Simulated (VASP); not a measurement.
# KNbO₃: forms and broadenings of the independent-particle spectrum

KNbO₃, P4mm (no. 99), 5 atoms in the cell. PBE, independent-particle dielectric function; PAW potentials Nb_sv, K_sv, O (PBE set).

## Input

INCAR.step1:
```
SYSTEM = KNbO3
PREC = Accurate
ENCUT = 460
ISMEAR = 0
SIGMA = 0.02
EDIFF = 1E-8
LASPH = .True.
KPAR = 4
LWAVE = .False.
LCHARG = .False.
LEPSILON = .True.
```

INCAR.step2, as INCAR.step1 but for:
```
- LWAVE = .False.
- LEPSILON = .True.
+ LWAVE = .True.
+ NBANDS = 76
```

INCAR.step3:
```
SYSTEM = KNbO3
PREC = Accurate
ENCUT = 460
ISMEAR = 0
SIGMA = 0.02
EDIFF = 1E-7
LASPH = .True.
KPAR = 4
LWAVE = .False.
LCHARG = .False.
LOPTICS = .True.
NBANDS = 76
NEDOS = 2000
CSHIFT = 0.1
ALGO = None
NELM = 1
ISTART = 1
```

INCAR.step4, as INCAR.step3 but for:
```
+ LNABLA = .True.
```

INCAR.step5, as INCAR.step4 but for:
```
- LNABLA = .True.
+ LPEAD = .True.
+ IPEAD = 3
```

INCAR.step6, as INCAR.step5 but for:
```
- IPEAD = 3
+ IPEAD = 2
```

INCAR.step7 changes the same tag again: IPEAD = 4.

INCAR.step8, as INCAR.step7 but for:
```
- CSHIFT = 0.1
- LPEAD = .True.
- IPEAD = 4
+ CSHIFT = 0.2
```

INCAR.step9, as INCAR.step8 but for:
```
- CSHIFT = 0.2
+ CSHIFT = 0.3
```

INCAR.step10 changes the same tag again: CSHIFT = 0.01.

INCAR.step11, as INCAR.step10 but for:
```
- ISMEAR = 0
- CSHIFT = 0.01
+ ISMEAR = -5
+ CSHIFT = 0.1
```

INCAR.step12, as INCAR.step11 but for:
```
- ISMEAR = -5
- SIGMA = 0.02
+ ISMEAR = 0
+ SIGMA = 0.2
```

INCAR.step13, as INCAR.step12 but for:
```
- SIGMA = 0.2
+ SIGMA = 0.02
+ OMEGAMAX = 12
```

INCAR.step14, as INCAR.step13 but for:
```
- OMEGAMAX = 12
+ OMEGAMAX = 60
```

KPOINTS:
```
k-points
0
Gamma
  6 6 6
```

POSCAR:
```
KNbO3
1.0
    3.9960000000      0.0000000000      0.0000000000
    0.0000000000      3.9960000000      0.0000000000
    0.0000000000      0.0000000000      4.0630000000
Nb K O
1 1 3
Direct
    0.5000000000      0.5000000000      0.5000000000
    0.0000000000      0.0000000000      0.0180000000
    0.0000000000      0.5000000000      0.5400000000
    0.5000000000      0.0000000000      0.5400000000
    0.5000000000      0.5000000000      0.0440000000
```

Commands (each step's output is kept before the next begins):
```
cat potpaw_PBE.64/Nb_sv/POTCAR potpaw_PBE.64/K_sv/POTCAR potpaw_PBE.64/O/POTCAR > POTCAR
cp INCAR.step1 INCAR
mpirun -np 4 vasp_std > vasp.out
rm WAVECAR CHG
cp INCAR.step2 INCAR
mpirun -np 4 vasp_std > vasp.out
cp INCAR.step3 INCAR
mpirun -np 4 vasp_std > vasp.out
cp INCAR.step4 INCAR
mpirun -np 4 vasp_std > vasp.out
cp INCAR.step5 INCAR
mpirun -np 4 vasp_std > vasp.out
cp INCAR.step6 INCAR
mpirun -np 4 vasp_std > vasp.out
cp INCAR.step7 INCAR
mpirun -np 4 vasp_std > vasp.out
cp INCAR.step8 INCAR
mpirun -np 4 vasp_std > vasp.out
cp INCAR.step9 INCAR
mpirun -np 4 vasp_std > vasp.out
cp INCAR.step10 INCAR
mpirun -np 4 vasp_std > vasp.out
cp INCAR.step11 INCAR
mpirun -np 4 vasp_std > vasp.out
cp INCAR.step12 INCAR
mpirun -np 4 vasp_std > vasp.out
cp INCAR.step13 INCAR
mpirun -np 4 vasp_std > vasp.out
cp INCAR.step14 INCAR
mpirun -np 4 vasp_std > vasp.out
```

## Result

- Direct gap on the mesh (eV): 2.43
- Gap on the mesh (eV): 1.57
- Bands: 76

One ground state, settings moved in the last step alone:

| Settings | ε at zero frequency | Mean energy of the absorption, weighted by Im ε (eV) | Time (s) |
|---|---|---|---|
| longitudinal form, CSHIFT 0.1 | 5.95 | 8.86 | 6 |
| transversal form (LNABLA) | 5.57 | 8.94 | 6 |
| finite differences (LPEAD), order 3 | 5.90 | 8.89 | 17 |
| finite differences (LPEAD), order 2 | 5.85 | 8.93 | 13 |
| finite differences (LPEAD), order 4 | 5.91 | 8.88 | 20 |
| CSHIFT 0.2 | 5.94 | 8.90 | 6 |
| CSHIFT 0.3 | 5.93 | 8.95 | 6 |
| tetrahedron method | 5.79 | 8.97 | 8 |
| SIGMA 0.2 | 5.95 | 8.86 | 7 |
| OMEGAMAX 12, which cuts the spectrum short | 5.01 | – | 6 |
| OMEGAMAX 60 | 5.95 | 8.85 | 6 |

The mean energy covers the spectrum up to 20 eV.

On the same mesh, density-functional perturbation theory with local fields gives ε = 5.70.

Limits: The 6×6×6 mesh is coarse for a spectrum: peaks stand apart that a denser mesh merges; ε and the spectrum are means over the tensor's diagonal, which can differ by direction here.

VASP 6.6.1 took 712 s on 4 cores (Intel Xeon Platinum 8259CL @ 2.50GHz (Skylake/Cascade Lake)), a shared host.
